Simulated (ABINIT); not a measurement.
Crystal: NbRu.

```xyz
2
Lattice="3.0000 0.0000 0.0000 0.0000 3.0000 0.0000 0.0000 0.0000 3.3800" Properties=species:S:1:pos:R:3 pbc="T T T"
Ru    1.5000    1.5000    1.6900
Nb    0.0000    0.0000    0.0000
```

Base run:

| Quantity | Value |
| --- | --- |
| Program | ABINIT 10.8.3 (patched build) |
| Functional | AM05 |
| Potentials or basis | JTH PAW PBE v2.0 |
| Cutoff | 517 eV |
| k mesh | 9 × 9 × 8 |
| Occupations | fermi-dirac, width 0.05 eV |
| Spin | no spin polarisation |

Its results: band gap on the k mesh none (metal or under the smearing width); pressure 3.2 GPa.

After a change of settings the same cell gave: band gap on the k mesh none (metal or under the smearing width); pressure 16.2 GPa. Which change was it?
A. functional from AM05 to RPBE
B. functional from AM05 to revPBE
C. functional from AM05 to r2SCAN
D. functional from AM05 to SCAN

A.

RPBE binds less tightly than AM05, so the same cell stands under more pressure.

Caveats: the PAW data sets were made with another functional, which shifts forces and pressure a little.

Runs at the PBE level aren't shown here.

Time and hardware: 10 timed runs behind this (inputs of 2 atoms) took 36 s to 2.3 min of wall time each (median 43 s), on one thread of Arm Neoverse V1. For example: RPBE single point, 41 s; revPBE single point, 41 s; r2SCAN single point, 2 min; SCAN single point, 2.3 min. This isn't a like-for-like benchmark. The hosts were shared, so the times are rough.
